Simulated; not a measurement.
The system is NiI2.

```
CELL_PARAMETERS angstrom
1.94600 1.12352 6.54467
-1.94600 1.12352 6.54467
0.00000 -2.24705 6.54467
ATOMIC_POSITIONS crystal
I 0.75000 0.75000 0.75000
I 0.25000 0.25000 0.25000
Ni 0.00000 0.00000 0.00000
```

Program: an electronic-structure code. Alike in all runs: task density of states; potentials or basis all-electron LAPW, scalar-relativistic; spin collinear, ferromagnetic start; cell as given; k mesh 8 × 8 × 8; cutoff (eV) 224; smearing fermi-dirac 0.05 eV; basis error allowed 0.002 eV/atom.

Order these runs on this cell by their band gap on the k mesh, lowest first.
A. level PBEsol+U; U Ni d U = 2 eV
B. level PBEsol+U; U Ni d U = 8 eV
C. level PBEsol+U; U Ni d U = 6 eV
D. level PBEsol+U; U Ni d U = 4 eV
E. level PBEsol

E (metal), A (0.21 eV), D (0.53 eV), C (0.90 eV), B (1.35 eV).

Caveats: the magnetic state may not be the lowest (some runs); U is the effective U less J, on atomic orbitals that reach past the spheres (some runs); spin-orbit coupling is left out, which moves the levels of the heavy elements (some runs); semilocal functionals often make such compounds metallic where correlation or magnetic order opens a gap, which also shifts bond lengths (some runs); forces of over 1 eV/Å show positions far from the minimum, so gaps and moduli don't describe the material at rest (some runs).

A k mesh can miss the band edges.

Not every run made on this cell is shown here.

Run times: 5 timed runs behind this (inputs of 3 atoms) took 34 s to 1.7 min of wall time each (median 44 s), on 4 threads of Arm Neoverse V1. Launch command: `dft run input.yaml --threads 4 --pin off --max-ram 12288MiB --backend cpu --events-out ev --progress --plain --runs-dir out`. The hosts were shared, so the times are rough. The program was a development build.
